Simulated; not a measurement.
# ZrCl: pressure against volume

The task here is to estimate one member of a computed series from the others.

Method: DFT LDA, scalar-relativistic.

## The system as given

The structure is trigonal, space group R-3m (No. 166). The conventional cell has a = 3.410 Å, b = 3.410 Å, c = 26.660 Å, α = 90.00°, β = 90.00°, γ = 120.00°. Zr (site symmetry 3m) is surrounded by 3 Zr at 2.87 Å and 3 Cl at 3.11 Å. Cl (site symmetry 3m) is surrounded by 3 Cl at 2.80 Å and 3 Zr at 3.11 Å.

As a file:

```cif
data_structure
_symmetry_space_group_name_H-M 'P 1'
_symmetry_Int_Tables_number 1
_cell_length_a 9.1021
_cell_length_b 9.1021
_cell_length_c 9.1021
_cell_angle_alpha 21.593
_cell_angle_beta 21.593
_cell_angle_gamma 21.593
_cell_volume 89.49
loop_
_atom_site_label
_atom_site_type_symbol
_atom_site_fract_x
_atom_site_fract_y
_atom_site_fract_z
_atom_site_occupancy
Zr1 Zr 0.12760 0.12760 0.12760 1
Zr2 Zr 0.87240 0.87240 0.87240 1
Cl1 Cl 0.37080 0.37080 0.37080 1
Cl2 Cl 0.62920 0.62920 0.62920 1
```

The geometry is a database entry used as it stands. It may stem from high pressure or temperature, or be incomplete, so it serves as a test cell.

Atoms are numbered in the order of the input: Zr1, Zr2, Cl3, Cl4.

The first run:

The input, input.yaml:

```yaml
crystal:
  lattice:
    - [1.6701929098, 0.9642863261, 8.7052584847]
    - [-1.6701929098, 0.9642863261, 8.7052584847]
    - [0.0, -1.9285726522, 8.7052584847]
  atoms:
    - { symbol: Zr, position: [0.1276, 0.1276, 0.1276] }
    - { symbol: Zr, position: [0.8724, 0.8724, 0.8724] }
    - { symbol: Cl, position: [0.3708, 0.3708, 0.3708] }
    - { symbol: Cl, position: [0.6292, 0.6292, 0.6292] }
kpoints:
  mp_grid: { grid: [9, 9, 9] }
  band_path:
    path:
      - [0.0, 0.0, 0.0]
      - [0.5, 0.5, 0.5]
      - [0.8251532559, 0.1748467441, 0.5]
      - [0.5, -0.1748467441, 0.1748467441]
      - [0.5, 0.0, 0.0]
      - [0.0, 0.0, 0.0]
      - [0.3374233721, -0.3374233721, 0.0]
      - [0.6625766279, 0.0, 0.3374233721]
      - [0.5, 0.0, 0.5]
    npoints: 5
scf:
  occupations: { method: fermi_dirac, width: 0.02 }
hamiltonian:
  xc: lda
  pseudopotentials: { kind: all_electron, lapw: { basis_error: 0.0005 } }
output:
  forces: true
  stress: true
  eigenvalues: true
```

On the command line:

```
> dft run input.yaml --threads 1 --pin off --max-ram 4096MiB --backend cpu --events-out ev --progress --plain --runs-dir out
```

Steps of the session up to this table: Volume × 0.94, LAPW; Volume × 0.94, PAW; Volume × 0.94, crystal datasets; Volume × 0.98, LAPW; Volume × 0.98, PAW; Volume × 0.98, crystal datasets; Volume × 1.01, LAPW; Volume × 1.01, PAW; Volume × 1.01, crystal datasets; Volume × 1.04, LAPW; Volume × 1.04, PAW; Volume × 1.04, crystal datasets.

One table of the session follows, with a row left open; its other results are not shown here.

It belongs to the step «The equation of state». 

| method | volume (Å³/atom) | pressure (GPa) | largest force (eV/Å) |
| --- | --- | --- | --- |
| LAPW | 21.030 | -1.02 | 6.012 |
| LAPW | 21.925 | -4.26 | 5.447 |
| LAPW | 22.373 | -5.64 | 5.183 |
| LAPW | 22.596 | -6.28 | 5.054 |
| LAPW | 23.268 | -8.00 | 4.685 |
| PAW | 21.030 | -1.04 | 6.010 |
| PAW | 21.925 | -4.28 | 5.446 |
| PAW | 22.373 | -5.66 | 5.181 |
| PAW | 22.596 | -6.30 | 5.053 |
| PAW | 23.268 | -8.02 | 4.683 |
| crystal datasets | 21.030 | -1.02 | 6.011 |
| crystal datasets | 21.925 | ? | ? |
| crystal datasets | 22.373 | -5.64 | 5.183 |
| crystal datasets | 22.596 | -6.28 | 5.054 |
| crystal datasets | 23.268 | -8.00 | 4.685 |

Estimate the missing values for crystal datasets, 21.925.

The run gave: pressure (GPa): -4.26; largest force (eV/Å): 5.448.

Caveats from the session: Warnings in the runs' records: gradients without spin orbit, crystal datasets made.

Run times: 15 timed runs behind this (inputs of 4 atoms) took 3.1 to 36 s of wall time each (median 10 s), on one thread of AMD EPYC 9R45 (Zen 5). The hosts were shared, and the program was a development build.
